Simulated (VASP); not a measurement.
Ac:

```
Ac
1.0
     0.00000    2.65550    2.65550
     2.65550    0.00000    2.65550
     2.65550    2.65550    0.00000
Ac
1
Cartesian
  0.0000 0.0000 0.0000
```

```yaml
Program: VASP 6.6.1
Task: single point
Functional: PBE
Potentials_or_basis: VASP PAW PBE potentials, release 64 (Ac)
Cutoff: 520 eV
k_mesh: 9 × 9 × 9
Occupations: fermi-dirac, width 0.05 eV
Spin: no spin polarisation
```

On this cell: pressure 6.3 GPa; band gap on the k mesh none (metal or under the smearing width).

The same run follows on a disturbed copy (cell strained at random at fixed volume):

```
Ac
1.0
    -0.04606    2.66445    2.78222
     2.51965   -0.00122    2.73737
     2.53683    2.63678   -0.01839
Ac
1
Direct
  0.98796 0.00686 0.99481
```

Question: What does the disturbed cell give?

Answer: The energy (extrapolated to zero smearing) moves by +16.5 meV/atom; pressure 6.4 GPa; band gap on the k mesh none (metal or under the smearing width).

Stress tensor (GPa, compression positive):
```
 7.64  0.39  0.71
 0.39  6.58 -0.29
 0.71 -0.29  4.93
```

Caveats: spin-orbit coupling is left out, which moves the levels of the heavy elements.

Run times: of two timed runs behind this (PBE single point), the shorter took 9.6 s of wall time and the longer 94 s, on one MPI rank of Intel Xeon Platinum 8559C (Emerald Rapids). Launch command: `mpirun -np 1 vasp_std > vasp.out`. The hosts were shared with other jobs, which can slow a run.
